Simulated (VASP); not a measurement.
# Ti3Pt (Pm-3n) in VASP: settings compared

The runs below take Ti3Pt through relaxation of cell and atoms, with PBE+D3(BJ), PBE.

All numbers are computed with VASP 6.6.1; they aren't measurements. Logs are shortened: lines on timing, memory, paths and dates and some standing lists are left out, and cuts for length are marked.

## (1) The crystal as given

It takes space group Pm-3n (No. 223, cubic). Conventional cell: a = 4.968 Å, b = 4.968 Å, c = 4.968 Å, α = 90.00°, β = 90.00°, γ = 90.00°. Around Ti (site symmetry -4m2) lie 2 Ti at 2.48 Å and 4 Pt at 2.78 Å. Around Pt (site symmetry m-3) lie 12 Ti at 2.78 Å.

## (2) Relaxation of cell and atoms, PBE+D3(BJ)

INCAR

```
SYSTEM = Ti3Pt
  ALGO = Normal
  EDIFF = 1E-7
  EDIFFG = -0.005
  ENCUT = 600
  GGA = PE
  IBRION = 2
  ISIF = 3
  ISMEAR = 1
  IVDW = 12
  KPAR = 2
  LASPH = .True.
  LCHARG = .False.
  LREAL = .False.
  LWAVE = .False.
  NELM = 80
  NSW = 90
  PREC = Accurate
  SIGMA = 0.1
```

KPOINTS

```
k-points
0
Gamma
  8 8 8
  0 0 0
```

POSCAR

```
Ti3Pt                                   
1.0
    4.9683322978     -0.0000000000     -0.0000000000
   -0.0000000000      4.9683322978     -0.0000000000
   -0.0000000000     -0.0000000000      4.9683322978
  Ti              Pt            
     6     2
Direct
     0.2500000000000000    0.0000000000000000    0.5000000000000000
     0.5000000000000000    0.7500000000000000    0.0000000000000000
     0.7500000000000000    0.0000000000000000    0.5000000000000000
     0.5000000000000000    0.2500000000000000    0.0000000000000000
     0.0000000000000000    0.5000000000000000    0.7500000000000000
     0.0000000000000000    0.5000000000000000    0.2500000000000000
     0.0000000000000000    0.0000000000000000    0.0000000000000000
     0.5000000000000000    0.5000000000000000    0.5000000000000000
```

Potentials or basis: VASP PAW PBE potentials, release 64 (Ti_sv, Pt).

The run is started by

```bash
> cat potpaw_PBE.64/Ti_sv/POTCAR potpaw_PBE.64/Pt/POTCAR > POTCAR
> mpirun -np 2 vasp_std > vasp.out
```

OUTCAR:

```text
SYSTEM = Ti3Pt
   EDIFF = 1E-7
   EDIFFG = -0.005
   ENCUT = 600
   GGA = PE
   IBRION = 2
   ISIF = 3
   ISMEAR = 1
   IVDW = 12
   LASPH = .True.
   LREAL = .False.
   NELM = 80
   NSW = 90
   PREC = Accurate
 IVDW          = 12

 ion  position               nearest neighbor table
   1  0.250  0.000  0.500-   3 2.48   3 2.48   8 2.78   7 2.78   8 2.78   7 2.78
   2  0.500  0.750  0.000-   4 2.48   4 2.48   8 2.78   8 2.78   7 2.78   7 2.78
   3  0.750  0.000  0.500-   1 2.48   1 2.48   8 2.78   7 2.78   8 2.78   7 2.78
   4  0.500  0.250  0.000-   2 2.48   2 2.48   8 2.78   8 2.78   7 2.78   7 2.78
   5  0.000  0.500  0.750-   6 2.48   6 2.48   8 2.78   7 2.78   7 2.78   8 2.78
   6  0.000  0.500  0.250-   5 2.48   5 2.48   8 2.78   7 2.78   7 2.78   8 2.78
   7  0.000  0.000  0.000-   1 2.78   2 2.78   3 2.78   4 2.78   5 2.78   6 2.78   1 2.78   3 2.78
                             5 2.78   6 2.78   2 2.78   4 2.78
   8  0.500  0.500  0.500-   1 2.78   2 2.78   3 2.78   4 2.78   5 2.78   6 2.78   2 2.78   4 2.78
                             1 2.78   3 2.78   5 2.78   6 2.78

  LATTYP: Found a simple cubic cell.
 ALAT       =     4.9683322978

  Lattice vectors:

 A1 = (   4.9683322978,   0.0000000000,   0.0000000000)
 A2 = (   0.0000000000,   4.9683322978,   0.0000000000)
 A3 = (   0.0000000000,   0.0000000000,   4.9683322978)

Analysis of symmetry for initial positions (statically):
=====================================================================
 Subroutine PRICEL returns:
 Original cell was already a primitive cell.

 Routine SETGRP: Setting up the symmetry group for a
 simple cubic supercell.

 Subroutine GETGRP returns: Found 48 space group operations
 (whereof 24 operations were pure point group operations)
 out of a pool of 48 trial point group operations.

The static configuration has the point symmetry T_h .
 The point group associated with its full space group is O_h .

Analysis of symmetry for dynamics (positions and initial velocities):
=====================================================================
 Subroutine PRICEL returns:
 Original cell was already a primitive cell.

 Routine SETGRP: Setting up the symmetry group for a
 simple cubic supercell.

 Subroutine GETGRP returns: Found 48 space group operations
 (whereof 24 operations were pure point group operations)
 out of a pool of 48 trial point group operations.

The dynamic configuration has the point symmetry T_h .
 The point group associated with its full space group is O_h .

 Subroutine INISYM returns: Found 48 space group operations
 (whereof 24 operations are pure point group operations),
 and found     1 'primitive' translations

----------------------------------------------------------------------------------------

[... 94 lines left out ...]
 SYSTEM =  Ti3Pt
   PREC   = accura    normal or accurate (medium, high low for compatibility)
   ISTART =      0    job   : 0-new  1-cont  2-samecut
   ICHARG =      2    charge: 1-file 2-atom 10-const
   ISPIN  =      1    spin polarized calculation?
   LNONCOLLINEAR =      F non collinear calculations
   LSORBIT =      F    spin-orbit coupling
   LASPH  =      T    aspherical Exc in radial PAW
   ENCUT  =  600.0 eV  44.10 Ry    6.64 a.u.   9.92  9.92  9.92*2*pi/ulx,y,z
   NELM   =     80;   NELMIN=  2; NELMDL= -5     # of ELM steps
   EDIFF  = 0.1E-06   stopping-criterion for ELM
   LREAL  =      F    real-space projection
   EDIFFG = -.5E-02   stopping-criterion for IOM
   NSW    =     90    number of steps for IOM
   IBRION =      2    ionic relax: 0-MD 1-quasi-New 2-CG
   NFREE  =      1    steps in history (QN), initial steepest desc. (CG)
   ISIF   =      3    stress and relaxation
   ISYM   =      2    0-nonsym 1-usesym 2-fastsym
   POTIM  = 0.5000    time-step for ionic-motion
   TEBEG  =    0.0;   TEEND  =   0.0 temperature during run
   PSTRESS=    0.0 pullay stress
   NELECT =      92.0000    total number of electrons
   NUPDOWN=      -1.0000    fix difference up-down
   EMIN   =  10.00;   EMAX   =-10.00  energy-range for DOS
   EFERMI =   0.00;   METHOD = LEGACY
   ISMEAR =     1;   SIGMA  =   0.10  broadening in eV -4-tet -1-fermi 0-gaus
   EFERMI_NEDOS =   21; number of points for ismear=-14 and -15
   IALGO  =     38    algorithm
   IMIX   =      4    mixing-type and parameters
     AMIX     =   0.40;   BMIX     =  1.00
     AMIX_MAG =   1.60;   BMIX_MAG =  1.00
  volume/ion in A,a.u.               =      15.33       103.45
  Fermi-wavevector in a.u.,A,eV,Ry     =   1.487511  2.810988 30.105455  2.212688
  Thomas-Fermi vector in A             =   2.600662
   LORBIT       =      0    0 simple, 1 ext, 2 COOP (PROOUT), +10 PAW based schemes
   GGA     = PE    functional components
   LHFCALC =     F    Hartree Fock is set to
   AEXX    =    0.0000 exact exchange contribution
   IVDW    =    12    specifies the selected vdW correction
   LEPSILON=     F    determine dielectric tensor
   LRPA    =     F    only Hartree local field effects (RPA)
 conjugate gradient relaxation of ions
 non-spin polarized calculation
 Methfessel and Paxton  Order N= 1 SIGMA  =   0.10
  energy-cutoff  :      600.00
  volume of cell :      122.64
 maximum number of plane-waves:      4130
 NGX is ok and might be reduce to    40
   NGX = 19   NGY = 19   NGZ = 19

--------------------------------------- Ionic step        1  -------------------------------------------

 number of electron      91.9999953 magnetization

 Free energy of the ion-electron system (eV)
  ---------------------------------------------------
  ext. energy  EPLUGINS =         0.00000000
  ---------------------------------------------------
  free energy    TOTEN  =       -64.26557448 eV

  energy without entropy =      -64.26941996  energy(sigma->0) =      -64.26685631

------------------------ aborting loop because EDIFF is reached ----------------------------------------

 Edisp (eV)   -5.61409

 E8    (eV) :    -2.6463
[... 83 lines left out ...]
--------------------------------------- Ionic step        3  -------------------------------------------

 number of electron      91.9999953 magnetization

 Free energy of the ion-electron system (eV)
  ---------------------------------------------------
  ext. energy  EPLUGINS =         0.00000000
  ---------------------------------------------------
  free energy    TOTEN  =       -64.26305046 eV

  energy without entropy =      -64.26689479  energy(sigma->0) =      -64.26433191

 E-fermi :   9.8696     XC(G=0): -12.4238

 val. band max:        9.8688932390   @ k =   0.1250   0.1250   0.1250
 cond. band min:       9.8712566224   @ k =   0.5000   0.5000   0.5000
 fundamental gap:      0.0023633834
 Fermi energy:         9.8696086126

 k-point     1 :       0.0000    0.0000    0.0000
  band No.  band energies     occupation
      1     -46.6022      2.00000
      2     -46.5296      2.00000
      3     -46.5296      2.00000
      4     -46.3317      2.00000
      5     -46.3317      2.00000
      6     -46.3317      2.00000
[... 1381 lines left out ...]
     54      11.7300     -0.00000
     55      11.9308      0.00000

 [... further k-points ...]

------------------------ aborting loop because EDIFF is reached ----------------------------------------

 Edisp (eV)   -5.61662

 E8    (eV) :    -2.6475
[... 31 lines left out ...]
  FREE ENERGIE OF THE ION-ELECTRON SYSTEM (eV)
  ---------------------------------------------------
  free  energy   TOTEN  =       -69.8796753359 eV

  energy  without entropy=      -69.8835196604  energy(sigma->0) =      -69.88095678

 reached required accuracy - stopping structural energy minimisation
```

OSZICAR:

```text
N       E                     dE             d eps       ncg     rms          rms(c)
DAV:   1     0.137537604562E+04    0.13754E+04   -0.48804E+04  3882   0.227E+03
DAV:   2     0.130898879265E+03   -0.12445E+04   -0.12179E+04  3850   0.673E+02
DAV:   3    -0.469496488035E+02   -0.17785E+03   -0.17154E+03  5889   0.210E+02
[... 31 lines left out ...]
DAV:   4    -0.642630474699E+02   -0.59672E-06   -0.79185E-05  5139   0.440E-02    0.106E-02
DAV:   5    -0.642630484711E+02   -0.10012E-05   -0.97197E-06  4528   0.116E-02    0.423E-03
DAV:   6    -0.642630506028E+02   -0.21317E-05   -0.12598E-05  5110   0.102E-02    0.656E-03
DAV:   7    -0.642630507553E+02   -0.15253E-06   -0.13814E-06  4553   0.522E-03    0.289E-03
DAV:   8    -0.642630504166E+02    0.33870E-06   -0.72097E-07  4260   0.424E-03    0.890E-04
DAV:   9    -0.642630504635E+02   -0.46948E-07   -0.12200E-07  2694   0.204E-03
   3 F= -.69879675E+02 E0= -.69880957E+02  d E =-.125725E-04
```

It took 8.2 min on 2 MPI ranks of Intel Xeon Platinum 8175M at 2.50GHz (Skylake/Cascade Lake), shared host; peak memory 0.41 GiB.

Results:

- Free energy: -69.8797 eV
- Relaxed volume: 15.32 Å³/atom
- Relaxed cell: a = 4.968 Å, b = 4.968 Å, c = 4.968 Å, α = 90.00°, β = 90.00°, γ = 90.00°
- Space group after relaxing (to 0.05 Å): Pm-3n (No. 223)
- Energy gained by relaxing: 0.0 meV/atom
- Ionic steps: 3
- Pressure after relaxing: 0.0 GPa
- Band gap on the k mesh: none (metal or under the smearing width)
- Dispersion energy per atom: -0.702 eV

Final structure:
```
Ti Pt
1.0
     4.96761    0.00000    0.00000
     0.00000    4.96761    0.00000
     0.00000    0.00000    4.96761
Ti Pt
6 2
Direct
  0.25000 0.00000 0.50000
  0.50000 0.75000 0.00000
  0.75000 0.00000 0.50000
  0.50000 0.25000 0.00000
  0.00000 0.50000 0.75000
  0.00000 0.50000 0.25000
  0.00000 0.00000 0.00000
  0.50000 0.50000 0.50000
```

Caveat: pairwise dispersion overbinds metals, which lowers pressure and volume. The run has no spin-orbit coupling, so splittings on Pt are missing.

## (3) Relaxation of cell and atoms, PBE

This run uses another cell than the first one, of 15.91 Å³/atom, 1.038 times its volume.

INCAR

```
PREC = Accurate
ENCUT = 300
EDIFF = 1E-6
ISMEAR = 1
SIGMA = 0.1
LREAL = F
LASPH = T
NELM = 80
ALGO = Normal
ISIF = 3
LWAVE = F
LCHARG = F
GGA = PE
IBRION = 2
NSW = 90
EDIFFG = -0.01
KPAR = 2
```

KPOINTS

```
Automatic mesh
0
Gamma
  4 4 4
```

POSCAR

```
Ti3Pt
1.0
    5.0300000000      0.0000000000      0.0000000000
    0.0000000000      5.0300000000      0.0000000000
    0.0000000000      0.0000000000      5.0300000000
Ti Pt
6 2
Direct
    0.2500000000      0.0000000000      0.5000000000
    0.5000000000      0.7500000000      0.0000000000
    0.7500000000      0.0000000000      0.5000000000
    0.5000000000      0.2500000000      0.0000000000
    0.0000000000      0.5000000000      0.7500000000
    0.0000000000      0.5000000000      0.2500000000
    0.0000000000      0.0000000000      0.0000000000
    0.5000000000      0.5000000000      0.5000000000
```

Potentials or basis: VASP PAW PBE potentials, release 64 (Ti, Pt).

The run is started by

```bash
> cat potpaw_PBE.64/Ti/POTCAR potpaw_PBE.64/Pt/POTCAR > POTCAR
> mpirun -np 2 vasp_std > vasp.out
```

Wall time 33 s (2 MPI ranks of Intel Xeon Platinum 8488C (Sapphire Rapids), shared host); peak memory 0.14 GiB.

Results (log left out):

- Free energy: -64.0297 eV
- Relaxed volume: 15.82 Å³/atom
- Relaxed cell: a = 5.021 Å, b = 5.021 Å, c = 5.021 Å, α = 90.00°, β = 90.00°, γ = 90.00°
- Space group after relaxing (to 0.05 Å): Pm-3n (No. 223)
- Energy gained by relaxing: 0.2 meV/atom
- Ionic steps: 3
- Pressure after relaxing: 0.0 GPa
- Band gap on the k mesh: none (metal or under the smearing width)

Step by step:
```csv
step,energy change (eV),largest force (eV/Å),pressure (GPa),volume (Å³)
1,0.0000,0.0000,-0.84,127.26
2,0.0012,0.0000,1.13,125.74
3,-0.0018,0.0000,0.01,126.59
```

Final structure:
```
Ti Pt
1.0
     5.02112    0.00000    0.00000
     0.00000    5.02112    0.00000
     0.00000    0.00000    5.02112
Ti Pt
6 2
Direct
  0.25000 0.00000 0.50000
  0.50000 0.75000 0.00000
  0.75000 0.00000 0.50000
  0.50000 0.25000 0.00000
  0.00000 0.50000 0.75000
  0.00000 0.50000 0.25000
  0.00000 0.00000 0.00000
  0.50000 0.50000 0.50000
```

Levels at points of the mesh, in eV from the Fermi level:
```csv
k point,band 20,band 21,band 22,band 23,band 24,band 25
"(0.00, 0.00, 0.00)",-0.78,-0.78,-0.78,-0.37,-0.37,-0.32
"(0.50, 0.00, 0.00)",-0.55,0.15,0.15,0.26,0.26,0.83
"(0.50, 0.50, 0.00)",-0.33,-0.18,0.12,0.12,1.00,1.00
"(0.50, 0.50, 0.50)",0.01,0.01,0.01,0.01,0.01,1.60
```

The run has no spin-orbit coupling, so splittings on Pt are missing.

(Continued in part 2 of 2.)
